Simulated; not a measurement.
## How much do the gradients of AlPO4 depend on the method?

Cell: an entry of the Crystallography Open Database (COD), its atoms then relaxed with PBE in this cell.

Space group P3_121 (No. 152); a = 4.9270, c = 10.9180 Å, γ = 120.00°.

| site | Wyckoff | site symmetry | x | y | z |
| --- | --- | --- | --- | --- | --- |
| Al | 3a | .2. | 0.4612 | 0.0000 | 0.3333 |
| P | 3b | .2. | 0.4610 | 0.0000 | 0.8333 |
| O7 | 6c | 1 | 0.4101 | 0.2665 | 0.8796 |
| O13 | 6c | 1 | 0.4126 | 0.3012 | 0.3938 |

One atom of each set is listed.

First run. Method: Kohn–Sham DFT, PBE, plane waves and PAW, scalar-relativistic, 420 eV cutoff, Γ-centred 5×5×2 k-points, Fermi–Dirac smearing 0.02 eV.

```
site  V_zz (10²¹ V/m²)     η
  Al              0.99  0.40
   P              0.42  0.94
  O7             10.51  0.16
 O13             10.58  0.22
```

Second run. The same atoms and settings, except that the functional is r2SCAN and the cutoff is 500 eV.

Problem. Given the first result, estimate the second.

Solution. 

```
site   V_zz     η  change of V_zz
  Al   0.96  0.39           -0.03
   P   0.40  0.99           -0.02
  O7  10.58  0.15           +0.07
 O13  10.65  0.22           +0.07
```

The largest change of V_zz is on O13, from 10.58 to 10.65. The whole tensor moves most on O7, by 0.17 along its most changed direction. In per cent, |V_zz| changes by -4 on Al, +1 on O (all sites that start above 0.5).

For the second run: The largest force is 0.5 eV/Å, so the atoms aren't at the calculated equilibrium and relaxing them would move these values. With these PAW files V_zz is typically within 2 to 3 % of all-electron values, but misses above 10 % occur on Al.

Of two timed runs behind this (inputs of 18 atoms), the shorter needed 35 s of wall time and the longer 56 s, on one thread of Intel Xeon Platinum 8488C (Sapphire Rapids). Launch command: `dft run input.yaml --threads 1 --pin off --max-ram 2560MiB --backend cpu --events-out ev --progress --plain --runs-dir out`. The hosts were shared, and the program was a development build.
